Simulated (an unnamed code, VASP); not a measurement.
**MgSe: VASP beside the unnamed code**

```
Mg Se
1.0
     4.22007    0.00000    0.00000
    -2.11003    3.65468    0.00000
     0.00000    0.00000    6.78303
Mg Se
2 2
Cartesian
  2.1100 1.2182 3.5753
  0.0000 2.4365 6.9668
  2.1100 1.2182 5.9514
  0.0000 2.4365 2.5599
```

Alike in both runs: task single point; functional PBEsol; k mesh 6 × 6 × 4; occupations gaussian, width 0.05 eV; no spin polarisation.

```csv
,VASP,unnamed code
version,VASP 6.6.1,unnamed code
potentials or method,"VASP PAW PBE potentials, release 64 (Mg, Se)","scalar-relativistic, plane waves, PAW"
plane-wave cutoff (eV),520,520
valence electrons in the cell,16,52
```

VASP gave:

| Quantity | Value |
| --- | --- |
| gap on the k mesh at the Fermi level (eV) | 2.47 |
| least direct gap on the mesh (eV) | 2.47 |
| pressure (GPa) | 1.0 |
| largest component of the traceless stress (GPa) | 5.70 |
| rms of the force components (eV/Å) | 0.804 |

Question: Which values does the unnamed code return?

Answer: gap on the k mesh at the Fermi level (eV): 2.47; least direct gap on the mesh (eV): 2.47; pressure (GPa): 1.0; largest component of the traceless stress (GPa): 5.65; rms of the force components (eV/Å): 0.798.

Atom by atom the forces differ by 0.006 eV/Å (rms over components). The two sets of potentials don't hold the same shells in valence.

Caveats: the PAW data sets were made with another functional, which shifts forces and pressure a little (VASP).

Run times:

|  | VASP | unnamed code |
| --- | --- | --- |
| wall time | not given | 11 s |
| run on | 1 core | 1 thread |
| processor | Intel Xeon Platinum 8259CL (Skylake/Cascade Lake) | Arm Neoverse V1 |
| launch command | `mpirun -np 1 vasp_std > vasp.out` | `dft run input.yaml --threads 1 --pin off --max-ram 2048MiB --backend cpu --events-out ev --progress --plain --runs-dir out` |

Each time is that of a single run on a host shared with other jobs, which can slow it. A time includes anything else that the run computed. The unnamed code was a development build.
